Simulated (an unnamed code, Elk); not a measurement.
# Band structure of Ti

```yaml
crystal:
  lattice:
    - [-1.62582, 1.62582, 1.62582]
    - [1.62582, -1.62582, 1.62582]
    - [1.62582, 1.62582, -1.62582]
  atoms:
    - { symbol: Ti, position: [0.00000, 0.00000, 0.00000] }
```

The cell is the one relaxed in the Materials Project (mp-73), not relaxed further here; entries there can be hypothetical.

These are results of Elk 11.2.3 with local patches, DFT, PBE, all-electron APW+lo, Dirac cores, scalar-relativistic bands, not measurements.

Settings: a Γ-centred 12×12×12 k mesh, Fermi–Dirac smearing of 0.0544 eV, R·Kmax = 8 on the mean sphere radius, lmax = 10, no spin polarisation; the unnamed code's LAPW agrees with Elk's plain run of this crystal in finding no gap (where the two part, Elk's levels and gaps are left out).

Points in fractions of the reciprocal vectors of this cell: Γ (0, 0, 0), H (0.5, -0.5, 0.5), N (0, 0, 0.5), P (0.25, 0.25, 0.25). The path joins them by straight lines in the order Γ–H–N–Γ–P–H–P–N; legs that retrace an earlier one aren't tabulated. Energies are in eV from the Fermi level.

Q: Is there a gap?

A: none: bands cross the Fermi level, a metal.

Q: List the levels between -14 and 8 eV at the symmetry points.

A: 
Γ: -5.96, 0.99 (×3), 2.78 (×2)
H: -2.15 (×2), 3.98 (×3)
N: -2.48, -0.41, 1.15, 2.77, 3.13, 4.33
P: -0.62 (×3), 3.19 (×2)

Wall times: unnamed code, 4.9 s on one thread of Intel Xeon 6975P-C (Granite Rapids). The times give a sense of scale. Some hosts were shared, so the times are rough. The unnamed code was a development build.
